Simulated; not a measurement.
input.yaml

```yaml
crystal:
  lattice:
    - [5.3053019711, 0.0, 0.0]
    - [0.0, 5.3053019711, 0.0]
    - [0.0, 0.0, 4.879828]
  atoms:
    - { symbol: Fe, position: [0.0, 0.0, 0.476167], spin: -3.76 }
    - { symbol: Fe, position: [0.5, 0.5, 0.476163], spin: 3.76 }
    - { symbol: Bi, position: [0.0, 0.5, 0.048707] }
    - { symbol: Bi, position: [0.5, 0.0, 0.048707] }
    - { symbol: O, position: [0.5, 0.5, 0.856306], spin: 0.27 }
    - { symbol: O, position: [0.0, 0.0, 0.856303], spin: -0.27 }
    - { symbol: O, position: [0.2499995, 0.7500005, 0.330413] }
    - { symbol: O, position: [0.7500005, 0.2499995, 0.330413] }
    - { symbol: O, position: [0.2499995, 0.2499995, 0.330413] }
    - { symbol: O, position: [0.7500005, 0.7500005, 0.330413] }
basis:
  ecutwfc: 420
kpoints:
  mp_grid: { grid: [6, 6, 6] }
hamiltonian:
  xc: pbe
  dispersion: d3bj
scf:
  occupations: { method: gaussian, width: 0.02 }
output:
  forces: true
  stress: true
  eigenvalues: true
  populations: true
magnetization:
  spin_polarized: true
relax:
  adjacent_minimum: "off"
  f_tol: 0.005
  max_steps: 80
  cell: { stress_tol: 0.05 }
```

Command:
```bash
dft run input.yaml --threads 2 --pin off --max-ram 5120MiB --backend cpu --events-out ev --progress --plain --runs-dir out
```

All numbers below come from DFT PBE+D3(BJ), scalar-relativistic, plane waves, PAW.

From the run's log, abridged:

```
Pseudopotentials: kind: paw
Pseudopotential: Fe, paw, valence charge 16, recommended cutoff 420 eV (normal)
Pseudopotential: Bi, paw, valence charge 15, recommended cutoff 420 eV (normal)
Pseudopotential: O, paw, valence charge 6, recommended cutoff 420 eV (normal)
Functional definition: PBE
Crystal: 10 atoms, lattice volume = 137.349 Å³
Basis set: ecut = 420 eV, 2665 PW (Γ), exchange–correlation on 72×72×72 points (8 copies of the dense FFT grid, shifted against one another)
Bands: 64, of which v1, the nominal top of the filled ones, is band 49 counted from 1 (48 counted from 0)
Symmetry: 8 space group operations
Space group: P4mm (ITA 99), of the structure as read, at distance tolerance 5.2e-5 Å
Magnetic group: BNS 99.169 (UNI 829), of the structure as read, at distance tolerance 5.2e-5 Å
k-points: 40 of 216 (time reversal used)
Initial density: superposition of atomic densities (chi_scale 0.1, normalization cell, long waves kept (reshape's long-wave potential 0.03 eV rms))
Starting moments: Σ|m| = 8.06 μB on 4 of 10 sites
Starting magnetic order: antiferromagnet; a translation exchanges its spin sublattices: spin-degenerate at every k-point
Initial wavefunctions: pseudopotential atomic-orbital guess
Functional: x = pbe(κ = 0.804, μ = 0.21951497), c = pbe(β = 0.06672455)
WARN: the translation (0.5, 0.5, 0) carries every atom to within crystal.symmetry.tolerance of an atom of its element with the starting moment reversed, but both spin channels are solved: site 0 translated lies 4.00e-6 (fractional; 1.95e-5 Å) from site 1 (counted from 0 in this solve's list of atoms, which can differ from the deck's where the deck declares a space group, asks for a supercell or sets defects), and one channel is solved only where every such distance is under 5.68e-14 (fractional). A two-channel solve makes about twice the Hamiltonian applications of a one-channel solve. Where the deck types every atom, coordinates typed digit for digit as the partner's plus the translation, b ...
SCF iter   1: F=—  HF=-37157.118856 eV  |F-HF|=—  |Δ(HF+E_count)|=         —  Δρ=5.34e-2 (↑5.34e-2 ↓5.34e-2) dr2=1.46e1  dr2_m=5.70e-1  M=0.000 μB ∫|m|=8.179 μB  β_m=0.30  ethr=3.10e-3  ⟨swp⟩=6.0  Hψ=17926  notcnv=0  defer=59
Mixer restart at iter 1: flushing history
spin=Collinear: Resta preconditioning applied to the charge; magnetization (m = ρ↑ − ρ↓) channel mixes plain (no charge-response kernel on spin).
SCF iter   2: F=—  HF=-37156.189687 eV  |F-HF|=—  |Δ(HF+E_count)|=   9.29e-1  Δρ=2.54e-2 (↑2.54e-2 ↓2.54e-2) dr2=2.35e0  dr2_m=3.72e-1  M=0.000 μB ∫|m|=8.364 μB  β_m=0.37  ethr=3.10e-3  ⟨swp⟩=3.0  Hψ=12371  notcnv=0  defer=778
SCF iter   3: F=—  HF=-37157.099180 eV  |F-HF|=—  |Δ(HF+E_count)|=   9.09e-1  Δρ=1.59e-2 (↑1.59e-2 ↓1.59e-2) dr2=7.33e-1  dr2_m=1.39e-1  M=0.000 μB ∫|m|=8.406 μB  β_m=0.66  ethr=2.40e-3  ⟨swp⟩=2.0  Hψ=6370  notcnv=0  defer=752
SCF iter   4: F=—  HF=-37158.093316 eV  |F-HF|=—  |Δ(HF+E_count)|=   9.94e-1  Δρ=1.07e-2 (↑1.07e-2 ↓1.07e-2) dr2=4.02e-1  dr2_m=2.93e-2  M=0.000 μB ∫|m|=8.575 μB  β_m=0.62  ethr=7.48e-4  ⟨swp⟩=3.0  Hψ=7917  notcnv=0  defer=752
SCF iter   5: F=—  HF=-37158.070677 eV  |F-HF|=—  |Δ(HF+E_count)|=   2.26e-2  Δρ=3.89e-3 (↑3.89e-3 ↓3.89e-3) dr2=5.87e-2  dr2_m=8.33e-3  M=0.000 μB ∫|m|=8.561 μB  β_m=0.79  ethr=4.10e-4  ⟨swp⟩=2.4  Hψ=7898  notcnv=0  defer=704
SCF iter   6: F=—  HF=-37158.085980 eV  |F-HF|=—  |Δ(HF+E_count)|=         —  Δρ=1.87e-3 (↑1.87e-3 ↓1.87e-3) dr2=1.25e-2  dr2_m=9.65e-4  M=0.000 μB ∫|m|=8.608 μB  β_m=0.79  ethr=5.99e-5  ⟨swp⟩=2.0  Hψ=7696  notcnv=0  defer=704
Mixer restart at iter 6: flushing history
SCF iter   7: F=—  HF=-37158.087149 eV  |F-HF|=—  |Δ(HF+E_count)|=   1.17e-3  Δρ=1.62e-3 (↑1.62e-3 ↓1.62e-3) dr2=1.07e-2  dr2_m=2.77e-4  M=0.000 μB ∫|m|=8.579 μB  β_m=0.63  ethr=1.27e-5  ⟨swp⟩=2.0  Hψ=8136  notcnv=0  defer=704
SCF iter   8: F=—  HF=-37158.085245 eV  |F-HF|=—  |Δ(HF+E_count)|=   1.90e-3  Δρ=2.50e-4 (↑2.50e-4 ↓2.50e-4) dr2=4.09e-4  dr2_m=6.82e-6  M=0.000 μB ∫|m|=8.594 μB  β_m=0.72  ethr=1.09e-5  ⟨swp⟩=2.0  Hψ=8138  notcnv=0  defer=704
SCF iter   9: F=—  HF=-37158.085561 eV  |F-HF|=—  |Δ(HF+E_count)|=   3.16e-4  Δρ=2.31e-4 (↑2.31e-4 ↓2.31e-4) dr2=2.29e-4  dr2_m=7.76e-6  M=0.000 μB ∫|m|=8.591 μB  β_m=0.69  ethr=4.17e-7  ⟨swp⟩=2.0  Hψ=8862  notcnv=0  defer=704
SCF iter  10: F=—  HF=-37158.085581 eV  |F-HF|=—  |Δ(HF+E_count)|=   1.95e-5  Δρ=1.22e-4 (↑1.22e-4 ↓1.22e-4) dr2=4.60e-5  dr2_m=1.13e-6  M=0.000 μB ∫|m|=8.592 μB  β_m=0.67  ethr=2.33e-7  ⟨swp⟩=2.0  Hψ=9355  notcnv=0  defer=704
SCF iter  11: F=—  HF=-37158.085773 eV  |F-HF|=—  |Δ(HF+E_count)|=   1.92e-4  Δρ=4.03e-5 (↑4.03e-5 ↓4.03e-5) dr2=7.50e-6  dr2_m=2.03e-7  M=0.000 μB ∫|m|=8.592 μB  β_m=0.83  ethr=4.69e-8  ⟨swp⟩=2.0  Hψ=8780  notcnv=0  defer=704
SCF iter  12: F=—  HF=-37158.085780 eV  |F-HF|=—  |Δ(HF+E_count)|=   7.44e-6  Δρ=2.62e-5 (↑2.56e-5 ↓2.62e-5) dr2=3.40e-6  dr2_m=1.37e-7  M=0.000 μB ∫|m|=8.592 μB  β_m=0.92  ethr=7.65e-9  ⟨swp⟩=2.0  Hψ=7031  notcnv=0  defer=704
SCF iter  13: F=—  HF=-37158.085782 eV  |F-HF|=—  |Δ(HF+E_count)|=   1.44e-6  Δρ=6.31e-6 (↑3.79e-6 ↓6.31e-6) dr2=9.33e-8  dr2_m=1.16e-8  M=0.000 μB ∫|m|=8.592 μB  β_m=0.96  ethr=3.47e-9  ⟨swp⟩=2.0  Hψ=7280  notcnv=0  defer=704
SCF iter  14: F=—  HF=-37158.085782 eV  |F-HF|=—  |Δ(HF+E_count)|=   5.32e-8  Δρ=5.57e-6 (↑5.57e-6 ↓4.92e-6) dr2=1.17e-7  dr2_m=1.49e-9  M=0.000 μB ∫|m|=8.592 μB  β_m=0.96  ethr=9.52e-11  ⟨swp⟩=2.0  Hψ=9010  notcnv=0  defer=704
SCF iter  15: F=—  HF=-37158.085782 eV  |F-HF|=—  |Δ(HF+E_count)|=   1.12e-8  Δρ=1.92e-6 (↑1.44e-6 ↓1.92e-6) dr2=1.20e-8  dr2_m=2.35e-10  M=0.000 μB ∫|m|=8.592 μB  β_m=0.85  ethr=9.52e-11  ⟨swp⟩=2.0  Hψ=8962  notcnv=0  defer=704
SCF iter  16: F=-37158.085782 eV  HF=-37158.085782 eV  |F-HF|=6.91e-10  |Δ(HF+E_count)|=  4.44e-10  Δρ=4.17e-7 (↑4.17e-7 ↓3.94e-7) dr2=7.97e-10  dr2_m=8.49e-12  M=0.000 μB ∫|m|=8.592 μB  ethr=1.23e-11  ⟨swp⟩=8.7  Hψ=22664  notcnv=0
SCF 1 converged in 16 iterations: F = -37158.085782 eV  dr2 = 7.97e-10
relax step   1: F+E_penalty+E_count = -37158.08578194 eV  Δ(F+E_penalty+E_count) = +0.000e0 eV  max|allowed force component| = 3.857e-1 eV/Å  Δτ_max = 0.0000 Å  P = -3.867 GPa  Ω = 137.349 Å³  (16 SCF iters, dr2 threshold 1.00e-7 eV, accepted)
Crystal: 10 atoms, lattice volume = 130.790 Å³
Basis set: ecut = 420 eV, 2559 PW (Γ), exchange–correlation on 72×72×72 points (8 copies of the dense FFT grid, shifted against one another)
Initial density: handed on by an earlier stage of this run
Starting moments: Σ|m| = 8.06 μB on 4 of 10 sites; this step starts from the density that it was given
Initial wavefunctions: those handed on with the density
   ...
SCF iter  10: F=-37158.147577 eV  HF=-37158.147577 eV  |F-HF|=7.28e-11  |Δ(HF+E_count)|=  2.91e-11  Δρ=1.57e-7 (↑1.57e-7 ↓1.57e-7) dr2=7.60e-11  dr2_m=1.31e-11  M=0.000 μB ∫|m|=8.486 μB  ethr=1.00e-12  ⟨swp⟩=3.0  Hψ=15151  notcnv=0
SCF 8 converged in 10 iterations: F = -37158.147577 eV  dr2 = 7.60e-11
Crystal: 10 atoms, lattice volume = 132.281 Å³
Basis set: ecut = 420 eV, 2569 PW (Γ), exchange–correlation on 72×72×72 points (8 copies of the dense FFT grid, shifted against one another)
the translation (0.5, 0.5, 0) carries every atom to within crystal.symmetry.tolerance of an atom of its element with the starting moment reversed, but both spin channels are solved: site 4 translated lies 5.13e-8 (fractional; 2.47e-7 Å) from site 5 (counted from 0 in this solve's list of atoms, which can differ from the deck's where the deck declares a space group, asks for a supercell or sets defects), and one channel is solved only where every such distance is under 5.68e-14 (fractional). A two-channel solve makes about twice the Hamiltonian applications of a one-channel solve. Where the deck types every atom, coordinates typed digit for digit as the partner's plus the translation, between ...
SCF iter   1: F=—  HF=-37158.148759 eV  |F-HF|=—  |Δ(HF+E_count)|=         —  Δρ=1.51e-4 (↑1.51e-4 ↓1.51e-4) dr2=7.08e-5  dr2_m=5.59e-6  M=0.000 μB ∫|m|=8.483 μB  β_m=0.65  ethr=7.49e-8  ⟨swp⟩=2.2  Hψ=21401  notcnv=0
spin=Collinear: Resta preconditioning applied to the charge; magnetization (m = ρ↑ − ρ↓) channel mixes plain (no charge-response kernel on spin).
SCF iter   2: F=—  HF=-37158.148754 eV  |F-HF|=—  |Δ(HF+E_count)|=   4.43e-6  Δρ=9.21e-5 (↑9.21e-5 ↓9.21e-5) dr2=2.62e-5  dr2_m=1.91e-6  M=0.000 μB ∫|m|=8.481 μB  β_m=0.44  ethr=7.22e-8  ⟨swp⟩=2.0  Hψ=7804  notcnv=0
SCF iter   3: F=—  HF=-37158.148759 eV  |F-HF|=—  |Δ(HF+E_count)|=   4.78e-6  Δρ=4.57e-5 (↑4.57e-5 ↓4.57e-5) dr2=5.33e-6  dr2_m=1.03e-6  M=0.000 μB ∫|m|=8.481 μB  β_m=0.66  ethr=2.67e-8  ⟨swp⟩=2.0  Hψ=6934  notcnv=0
SCF iter   4: F=—  HF=-37158.148767 eV  |F-HF|=—  |Δ(HF+E_count)|=   8.13e-6  Δρ=2.46e-5 (↑2.46e-5 ↓2.46e-5) dr2=1.52e-6  dr2_m=5.11e-7  M=0.000 μB ∫|m|=8.481 μB  β_m=0.83  ethr=5.43e-9  ⟨swp⟩=2.1  Hψ=8226  notcnv=0
SCF iter   5: F=—  HF=-37158.148768 eV  |F-HF|=—  |Δ(HF+E_count)|=   7.38e-7  Δρ=4.51e-6 (↑4.51e-6 ↓4.51e-6) dr2=6.68e-8  dr2_m=3.77e-9  M=0.000 μB ∫|m|=8.480 μB  β_m=0.87  ethr=1.55e-9  ⟨swp⟩=2.0  Hψ=8878  notcnv=0
SCF iter   6: F=—  HF=-37158.148768 eV  |F-HF|=—  |Δ(HF+E_count)|=   7.01e-8  Δρ=2.45e-6 (↑2.45e-6 ↓2.45e-6) dr2=1.95e-8  dr2_m=6.79e-10  M=0.000 μB ∫|m|=8.480 μB  β_m=0.93  ethr=6.82e-11  ⟨swp⟩=2.0  Hψ=7280  notcnv=0
SCF iter   7: F=-37158.148768 eV  HF=-37158.148768 eV  |F-HF|=5.66e-9  |Δ(HF+E_count)|=   1.66e-8  Δρ=2.00e-6 (↑2.00e-6 ↓1.99e-6) dr2=8.12e-9  dr2_m=3.21e-9  M=0.000 μB ∫|m|=8.480 μB  ethr=1.99e-11  ⟨swp⟩=1.1  Hψ=14487  notcnv=0
SCF 9 converged in 7 iterations: F = -37158.148768 eV  dr2 = 8.12e-9
relax step   9: F+E_penalty+E_count = -37158.14876791 eV  Δ(F+E_penalty+E_count) = -1.191e-3 eV  max|allowed force component| = 4.718e-4 eV/Å  Δτ_max = 0.0023 Å  P = -0.005 GPa  Ω = 132.281 Å³  energy of the carried Pulay correction = +1.023e-3 eV  (7 SCF iters, dr2 threshold 9.54e-8 eV, accepted)
the translation (0.5, 0.5, 0) carries every atom to within crystal.symmetry.tolerance of an atom of its element with the starting moment reversed, but both spin channels are solved: site 4 translated lies 5.13e-8 (fractional; 2.47e-7 Å) from site 5 (counted from 0 in this solve's list of atoms, which can differ from the deck's where the deck declares a space group, asks for a supercell or sets defects), and one channel is solved only where every such distance is under 5.68e-14 (fractional). A two-channel solve makes about twice the Hamiltonian applications of a one-channel solve. Where the deck types every atom, coordinates typed digit for digit as the partner's plus the translation, between ...
SCF iter   1: F=—  HF=-37158.147676 eV  |F-HF|=—  |Δ(HF+E_count)|=         —  Δρ=1.06e-5 (↑1.06e-5 ↓1.06e-5) dr2=2.01e-7  dr2_m=1.45e-9  M=0.000 μB ∫|m|=8.480 μB  β_m=0.65  ethr=9.02e-8  ⟨swp⟩=4.1  Hψ=34231  notcnv=0
spin=Collinear: Resta preconditioning applied to the charge; magnetization (m = ρ↑ − ρ↓) channel mixes plain (no charge-response kernel on spin).
SCF iter   2: F=—  HF=-37158.147672 eV  |F-HF|=—  |Δ(HF+E_count)|=   4.72e-6  Δρ=5.21e-6 (↑5.21e-6 ↓5.20e-6) dr2=8.05e-8  dr2_m=2.11e-10  M=0.000 μB ∫|m|=8.480 μB  β_m=0.41  ethr=2.05e-10  ⟨swp⟩=3.0  Hψ=9721  notcnv=0
SCF iter   3: F=—  HF=-37158.147672 eV  |F-HF|=—  |Δ(HF+E_count)|=   7.82e-8  Δρ=3.10e-6 (↑3.10e-6 ↓3.10e-6) dr2=1.62e-8  dr2_m=1.50e-10  M=0.000 μB ∫|m|=8.480 μB  β_m=0.71  ethr=8.21e-11  ⟨swp⟩=2.0  Hψ=7249  notcnv=0
SCF iter   4: F=—  HF=-37158.147672 eV  |F-HF|=—  |Δ(HF+E_count)|=   6.65e-8  Δρ=8.86e-7 (↑8.86e-7 ↓8.86e-7) dr2=4.09e-9  dr2_m=1.15e-10  M=0.000 μB ∫|m|=8.480 μB  β_m=0.75  ethr=1.66e-11  ⟨swp⟩=2.0  Hψ=7332  notcnv=0
SCF iter   5: F=—  HF=-37158.147672 eV  |F-HF|=—  |Δ(HF+E_count)|=  1.38e-10  Δρ=4.67e-7 (↑4.66e-7 ↓4.67e-7) dr2=7.33e-10  dr2_m=1.09e-10  M=0.000 μB ∫|m|=8.480 μB  β_m=0.78  ethr=4.18e-12  ⟨swp⟩=2.5  Hψ=8933  notcnv=0
SCF iter   6: F=—  HF=-37158.147672 eV  |F-HF|=—  |Δ(HF+E_count)|=  2.91e-10  Δρ=2.18e-7 (↑2.18e-7 ↓2.18e-7) dr2=2.14e-10  dr2_m=6.13e-12  M=0.000 μB ∫|m|=8.480 μB  β_m=0.84  ethr=1.00e-12  ⟨swp⟩=2.0  Hψ=7234  notcnv=0
SCF iter   7: F=—  HF=-37158.147672 eV  |F-HF|=—  |Δ(HF+E_count)|=  5.82e-11  Δρ=8.55e-8 (↑8.55e-8 ↓8.55e-8) dr2=2.81e-11  dr2_m=6.02e-13  M=0.000 μB ∫|m|=8.480 μB  β_m=0.72  ethr=1.00e-12  ⟨swp⟩=2.0  Hψ=5744  notcnv=0
SCF iter   8: F=-37158.147672 eV  HF=-37158.147672 eV  |F-HF|=0.00e0  |Δ(HF+E_count)|=    0.00e0  Δρ=2.44e-8 (↑2.44e-8 ↓2.44e-8) dr2=1.95e-12  dr2_m=2.59e-13  M=0.000 μB ∫|m|=8.480 μB  ethr=1.00e-12  ⟨swp⟩=2.2  Hψ=12963  notcnv=0
SCF 10 converged in 8 iterations: F = -37158.147672 eV  dr2 = 1.95e-12
SCF converged after 8 iterations
Magnetization: 0.0000 μB (49.0000 up, 49.0000 down)
Absolute magnetization: 8.4847 μB (∫|ρ↑−ρ↓|, with the PAW one-centre terms)
Spin contamination: 4.4844 ħ² per cell (⟨S²⟩ above its minimum at these occupations)
Per-site moments (μB) at R_I (Å): [(-3.37563786, 0.75822974), (3.37563781, 0.75822972), (-1.27200312e-9, 0.95788948), (-1.27200349e-9, 0.95788948), (0.23124342, 0.75822972), (-0.23124341, 0.75822974), (0.0, 0.81588611), (0.0, 0.81588611), (0.0, 0.81588611), (0.0, 0.81588611)]
Free energy (F): -37158.147672 eV
Harris-Foulkes:  -37158.147672 eV  (|F-HF|=0.00e0)
Internal energy: -37158.147672 eV  (E = F + TS)
E sigma→0 (E₀):  -37158.147672 eV
Fermi energy:    11.082859 eV
--- Per-component energies (eV) ---
  E_band       = -817.316323
  E_kinetic    = 2327.301600
  E_local      = -10642.424421  (includes V_loc(G=0)·N_el)
  E_nonlocal   = 1868.102789
  E_hartree    = 4081.709825
  E_xc         = -976.561009
  E_vxc        = -1150.463541  (∫ρ·V_xc dr)
  E_paw        = -25008.005847  (= ΣΔE_a)
  E_vpaw       = -1383.267673  (= ΣTr[D̂ρ^β])
  E_aug_tail   = 0.015376  (compensation charges beyond the density's cutoff)
  E_ewald      = -8806.126767
  E_disp       = -2.159219  (pairwise vdW)
  E_smearing   =  0.000000  (= −TS)
--- Forces (eV/Å), atoms counted from 1 ---
  atom   1  Fe     0.00000000     0.00000000     0.00003756
  atom   2  Fe     0.00000000     0.00000000     0.00003799
  atom   3  Bi     0.00000000     0.00000000    -0.00059869
  atom   4  Bi     0.00000000     0.00000000    -0.00059869
  atom   5  O      0.00000000     0.00000000     0.00012909
  atom   6  O      0.00000000     0.00000000     0.00012713
  atom   7  O      0.00000043    -0.00000043     0.00021873
  atom   8  O     -0.00000043     0.00000043     0.00021873
  atom   9  O      0.00000043     0.00000043     0.00021873
  atom  10  O     -0.00000043    -0.00000043     0.00021873
--- Stress (GPa, compression-positive) ---
       -0.008176       0.000000       0.000000
        0.000000      -0.008176       0.000000
        0.000000       0.000000      -0.019579
  P = ⅓ Tr σ = -0.0120 GPa (-0.120 kbar)
--- Band table (eV; the first three rows and the last of 80) ---
  k-point 0 ↑: bands = ["-79.2319", "-74.8031", "-45.3018", "-45.3018", "-45.1203", "-40.9495", "-40.9495", "-40.8748", "-12.3586", "-12.3276", "-12.3276", "-12.2348", "-12.2289", "-12.2071", "-12.2071", "-12.1863", "-12.1505", "-12.1423", "-8.9534", "-7.3147", "-7.3147", "-6.6778", "-6.5328", "-6.0818", "-0.1557", "1.0700", "4.2893", "4.8034", "4.8034", "5.7360", "6.0304", "6.0304", "6.0597", "6.0677", "6.6266", "6.6266", "6.6863", "7.2226", "7.6309", "7.6309", "7.7934", "7.8719", "8.5674", "8.5674", "9.2818", "9.5012", "9.5012", "9.6814", "10.7770", "11.3876", "12.3758", "12.3758", "12.6936", "13.6069", "13.6279", "15.0736", "15.1830", "15.1830", "16.3861", "16.3861", "17.2957", "19.1484", ...
  k-point 1 ↑: bands = ["-79.2319", "-74.8031", "-45.3018", "-45.3018", "-45.1203", "-40.9495", "-40.9495", "-40.8748", "-12.3582", "-12.3289", "-12.3289", "-12.2338", "-12.2285", "-12.2074", "-12.2074", "-12.1852", "-12.1504", "-12.1422", "-8.9263", "-7.3090", "-7.3090", "-6.6785", "-6.5524", "-6.0859", "-0.1156", "0.9982", "4.2311", "4.7784", "4.7784", "5.6749", "5.6749", "5.7350", "5.8567", "6.1487", "6.7026", "6.9296", "6.9296", "7.2120", "7.7047", "7.8715", "7.8842", "7.8842", "8.5142", "8.5142", "9.2815", "9.4598", "9.4598", "9.9485", "10.7770", "11.4965", "12.3342", "12.3342", "12.7444", "13.2510", "13.6296", "15.2354", "15.2354", "15.2871", "16.3325", "16.3325", "17.7158", "19.3140", ...
  k-point 2 ↑: bands = ["-79.2319", "-74.8031", "-45.3018", "-45.3018", "-45.1203", "-40.9495", "-40.9495", "-40.8749", "-12.3574", "-12.3315", "-12.3315", "-12.2317", "-12.2276", "-12.2080", "-12.2080", "-12.1831", "-12.1504", "-12.1422", "-8.8697", "-7.2977", "-7.2977", "-6.6800", "-6.5988", "-6.0895", "-0.0312", "0.8697", "4.1062", "4.7253", "4.7253", "5.2888", "5.2888", "5.4791", "5.7328", "6.0189", "7.1477", "7.1917", "7.2969", "7.2969", "7.5573", "7.8708", "8.3045", "8.3045", "8.4233", "8.4233", "9.2797", "9.3755", "9.3755", "10.3697", "10.7769", "11.6688", "12.1633", "12.2486", "12.2486", "13.3514", "13.6323", "15.3495", "15.3495", "15.7322", "16.2330", "16.2330", "18.5017", "19.6869" ...
  k-point 39 ↓: bands = ["-79.2319", "-74.8031", "-45.3018", "-45.3018", "-45.1203", "-40.9495", "-40.9495", "-40.8749", "-12.3466", "-12.3460", "-12.2765", "-12.2765", "-12.2044", "-12.2044", "-12.1864", "-12.1864", "-12.1771", "-12.1771", "-7.7149", "-7.7149", "-7.5205", "-7.5029", "-6.5379", "-6.1062", "0.3900", "0.3900", "4.4350", "4.5850", "5.5461", "5.5461", "5.6473", "5.7542", "6.0530", "6.0530", "6.1125", "6.4937", "6.8947", "7.2431", "7.9040", "7.9040", "8.1888", "8.1888", "8.4601", "8.6798", "8.6798", "10.0365", "10.1030", "10.1030", "10.3533", "11.7689", "12.4264", "12.4264", "12.6089", "13.1121", "14.2644", "14.3409", "14.8082", "14.8082", "15.3288", "15.4362", "19.2584", "19.709 ...
--- Relaxed structure (8 steps of the walk, 8 accepted, 2 SCFs on fresh bases) ---
  F+E_penalty+E_count = -37158.14767169 eV   max|allowed force component| = 5.996e-4 eV/Å   (the final SCF, on the basis selected at the relaxed cell)
  cell:  # Å, volume = 132.2809 Å³
    - [5.24790985, 0.0, 0.0]
    - [0.0, 5.24790985, 0.0]
    - [0.0, 0.0, 4.80313019]
  atoms:
    - { symbol: Fe, position: [0.0, 0.0, 0.47560364] }
    - { symbol: Fe, position: [0.5, 0.5, 0.47560360] }
    - { symbol: Bi, position: [0.0, 0.5, 0.04222006] }
    - { symbol: Bi, position: [0.5, 0.0, 0.04222006] }
    - { symbol: O, position: [0.5, 0.5, 0.85829834] }
    - { symbol: O, position: [0.0, 0.0, 0.85829839] }
    - { symbol: O, position: [0.24999999, 0.75000000, 0.33294022] }
    - { symbol: O, position: [0.75000000, 0.24999999, 0.33294022] }
    - { symbol: O, position: [0.24999999, 0.24999999, 0.33294022] }
    - { symbol: O, position: [0.75000000, 0.75000000, 0.33294022] }
--- Löwdin populations: 10 sites ---
  site symbol q [e]    m [muB]
     0     Fe     14.6275    -3.6718
     1     Fe     14.6275     3.6718
     2     Bi     13.6072     0.0000
     3     Bi     13.6072     0.0000
     4      O      6.8601     0.3498
     5      O      6.8601    -0.3498
     6      O      6.8302     0.0000
     7      O      6.8302     0.0000
     8      O      6.8302     0.0000
     9      O      6.8302     0.0000
  spilling = 0.004995 (of n_electrons = 98.000000)
```

The relaxation met its thresholds.

It took 7.9 min on 2 threads of Arm Neoverse V2 (shared host), peak memory 0.79 GiB.

Spin-orbit coupling is left out, which matters for the bands of heavy elements. An atom lies near a switch of its D3 coefficient C6 between reference coordination numbers, so the dispersion energy changes steeply there and can make or shift the minimum.